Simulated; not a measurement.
## CaF$_{2}$: energy along a strain

CaF$_{2}$, Pmc2_1, a = 3.391 Å, b = 4.045 Å, c = 5.775 Å. This isn't the usual stable structure of the compound. The program: LDA, PAW, 420 eV, Γ-centred 8×6×4 mesh on 6 atoms, Gaussian smearing 0.05 eV; no spin polarisation. Cell vectors (Å): 3.391 0.000 0.000; 0.000 4.045 0.000; 0.000 0.000 5.775. The cell is strained by x per cent times the pattern (1 0 0 0 0 0) in the order xx yy zz yz xz xy (engineering shears), with fractional coordinates held. y is the free energy over the start, V0 = 13.204 Å³/atom. Points with a strain past 8.5 % were computed too (3) and aren't used here.

```
x (%) y (meV/atom)
-7.50         39.58
-5.00         16.82
-2.50             ?
 0.00          0.00
 2.50          3.71
 5.00         14.24
 7.50         30.80
```

Task: Fit y = c2 x² + c3 x³ to the other rows, get the stiffness along the pattern, and predict the missing energy.

Result: Least squares on the rows shown. y = 0.62485 x² − 0.010400 x³. The clamped-ion stiffness p·C·p = 2 × 6.248 eV × 160.2 / 13.204 Å³ = 152 GPa, which is C11 in these axes. At x = -2.50 the fit asked for gives 4.07 meV/atom. The run gave 4.03 meV/atom, so the fit is 0.04 meV/atom too high, within the rms miss on the fitted rows (0.07 meV/atom).

Cost: 10 runs of about 3.5 core-minutes in all, on Intel Xeon Processor @ 2.50GHz (Skylake/Cascade Lake) (shared hosts).